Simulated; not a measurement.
## Calculated electric field gradients for Li₃As

The cell is a COD entry, ions relaxed with PBE at fixed cell.

```cif
data_Li3As
_symmetry_space_group_name_H-M 'P6_3/mmc'
_symmetry_Int_Tables_number 194
_cell_length_a 4.3870
_cell_length_b 4.3870
_cell_length_c 7.8100
_cell_angle_alpha 90.000
_cell_angle_beta 90.000
_cell_angle_gamma 120.000
loop_
_atom_site_label
_atom_site_type_symbol
_atom_site_symmetry_multiplicity
_atom_site_Wyckoff_symbol
_atom_site_fract_x
_atom_site_fract_y
_atom_site_fract_z
Li1 Li 2 b 0.0000 0.0000 0.2500
Li3 Li 4 f 0.3333 0.6667 0.5847
As As 2 c 0.3333 0.6667 0.2500
```

One atom of each set is listed.

Method: Kohn–Sham DFT, PBE, plane waves and PAW, scalar-relativistic, 420 eV cutoff, Γ-centred 7×7×4 k-points, Fermi–Dirac smearing 0.02 eV.

Conventions: |V_zz| ≥ |V_yy| ≥ |V_xx|, η = (V_xx − V_yy)/V_zz, C_Q = eQV_zz/h.

⁶Li: I = 1, Q = -0.8080 mb; As-75: I = 3/2, Q = 311.0 mb. Nuclear quadrupole moments: year-2017 set (Pyykkö).

```json
{"site": "Li1", "atoms": "2", "first shell": "3 As at 2.53 Å", "V_zz (10²¹ V/m²)": "0.26", "η": "0.00", "C_Q (MHz)": "-0.005"}
{"site": "Li3", "atoms": "4", "first shell": "1 Li at 2.58 Å, 4 As at 2.61–2.84 Å; also 6 Li at 2.84–2.86 Å", "V_zz (10²¹ V/m²)": "-0.066", "η": "0.00", "C_Q (MHz)": "0.001"}
{"site": "As", "atoms": "2", "first shell": "11 Li at 2.53–2.84 Å", "V_zz (10²¹ V/m²)": "2.51", "η": "0.00", "C_Q (MHz)": "18.9"}
```

An axis of threefold or higher order runs through Li1, Li3 and As, so V_zz lies along it and η is zero.

With these PAW files V_zz is typically within 2 to 3 % of all-electron values, but misses above 10 % occur on Li. With a gap of 0.9 eV on this mesh, small gradients can still move by 0.1 × 10²¹ V/m² or more as the k-mesh gets denser.

The run behind this (8 atoms in its input) took 8.4 s on one thread of Intel Xeon 6975P-C (Granite Rapids). Launch command: `dft run input.yaml --threads 1 --pin off --max-ram 2560MiB --backend cpu --events-out ev --progress --plain --runs-dir out`. The host was shared, and the program was a development build.
